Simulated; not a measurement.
Geometry optimisation: input, command and trajectory.

```yaml
crystal:
  lattice:
    - [4.2797806874, 0.0, 0.0]
    - [0.0, 4.2797806874, 0.0]
    - [0.0, 0.0, 7.1037174996]
  atoms:
    - { symbol: Cs, position: [0.0, 0.0, 0.0] }
    - { symbol: Cs, position: [0.5, 0.5, 0.5] }
    - { symbol: O, position: [0.0, 0.0, 0.4075344067], spin: 0.34 }
    - { symbol: O, position: [0.5, 0.5, 0.0924655933], spin: 0.34 }
    - { symbol: O, position: [0.5, 0.5, 0.9075344067], spin: 0.34 }
    - { symbol: O, position: [0.0, 0.0, 0.5924655933], spin: 0.34 }
basis:
  ecutwfc: 420
kpoints:
  mp_grid: { grid: [8, 8, 6] }
hamiltonian:
  xc: pbesol
scf:
  occupations: { method: gaussian, width: 0.1 }
output:
  forces: true
  stress: true
  eigenvalues: true
  populations: true
magnetization:
  spin_polarized: true
relax:
  adjacent_minimum: "off"
  f_tol: 0.008
  max_steps: 40
```

```bash
dft run input.yaml --threads 1 --pin off --max-ram 2560MiB --backend cpu --events-out ev --progress --plain --runs-dir out
```

Level of theory: DFT PBEsol, scalar-relativistic, plane waves, PAW.

Of 4 frames 3 are shown, positions in Å and forces in eV/Å; the SCF threshold varies from step to step.

```xyz
6
Lattice="4.2798 0.0000 0.0000 0.0000 4.2798 0.0000 0.0000 0.0000 7.1037" Properties=species:S:1:pos:R:3:forces:R:3 pbc="T T T" step=1 free_energy_over_end_meV_per_atom=1.04
Cs    0.0000    0.0000    0.0000    0.0000    0.0000    0.0000
Cs    2.1399    2.1399    3.5519    0.0000    0.0000    0.0000
O     0.0000    0.0000    2.8950    0.0000    0.0000   -0.5239
O     2.1399    2.1399    0.6568    0.0000    0.0000    0.5239
O     2.1399    2.1399    6.4469    0.0000    0.0000   -0.5239
O     0.0000    0.0000    4.2087    0.0000    0.0000    0.5239
6
Lattice="4.2798 0.0000 0.0000 0.0000 4.2798 0.0000 0.0000 0.0000 7.1037" Properties=species:S:1:pos:R:3:forces:R:3 pbc="T T T" step=2 free_energy_over_end_meV_per_atom=0.20
Cs    0.0000    0.0000    0.0000    0.0000    0.0000    0.0000
Cs    2.1399    2.1399    3.5519    0.0000    0.0000    0.0000
O     0.0000    0.0000    2.8917    0.0000    0.0000   -0.2296
O     2.1399    2.1399    0.6602    0.0000    0.0000    0.2296
O     2.1399    2.1399    6.4435    0.0000    0.0000   -0.2296
O     0.0000    0.0000    4.2120    0.0000    0.0000    0.2296
6
Lattice="4.2798 0.0000 0.0000 0.0000 4.2798 0.0000 0.0000 0.0000 7.1037" Properties=species:S:1:pos:R:3:forces:R:3 pbc="T T T" step=4 free_energy_over_end_meV_per_atom=0.00
Cs    0.0000    0.0000    0.0000    0.0000    0.0000    0.0000
Cs    2.1399    2.1399    3.5519    0.0000    0.0000    0.0000
O     0.0000    0.0000    2.8890    0.0000    0.0000   -0.0048
O     2.1399    2.1399    0.6628    0.0000    0.0000    0.0048
O     2.1399    2.1399    6.4409    0.0000    0.0000   -0.0048
O     0.0000    0.0000    4.2147    0.0000    0.0000    0.0048
```

The run took 110 s on 1 thread of Arm Neoverse V1, with other jobs on the host, peak memory 0.59 GiB.

Spin-orbit coupling is left out, which matters for the bands of heavy elements.